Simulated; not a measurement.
NbAs: the effect of functional

The system is NbAs.

```
Nb As
1.0
    -1.74856    1.74856    5.91685
     1.74856   -1.74856    5.91685
     1.74856    1.74856   -5.91685
Nb As
2 2
Direct
  0.50000 0.00000 0.50000
  0.75000 0.75000 0.00000
  0.91600 0.41600 0.50000
  0.16600 0.16600 0.00000
```

The cell isn't the ideal one: volume scaled by 1.04.

Alike in all runs:

| Quantity | Value |
| --- | --- |
| Program | unnamed code |
| Task | single point |
| Potentials or basis | all-electron LAPW, scalar-relativistic |
| Cutoff | 239 eV (chosen from the basis error) |
| Basis error allowed | 0.002 eV/atom |
| k mesh | 11 × 11 × 11 |
| Occupations | fermi-dirac, width 0.05 eV |
| Spin | no spin polarisation |

Question: One run gave: pressure -4.6 GPa; largest force 0.23 eV/Å. Which functional did it use?
A. r2SCAN
B. LDA
C. PBEsol

Answer: A.

```csv
functional,pressure (GPa),largest force (eV/Å)
LDA,-11.3,0.23
PBEsol,-8.4,0.24
r2SCAN,-4.6,0.23
```

Runs at the PBE level aren't shown here.

Wall times with 4 atoms in the input: PBEsol single point, 2.6 min; LDA single point, 2.6 min; r2SCAN single point, 3.1 min. They ran on 2 threads of Arm Neoverse V1. This isn't a like-for-like benchmark. The hosts were shared, so the times are rough. The program was a development build.
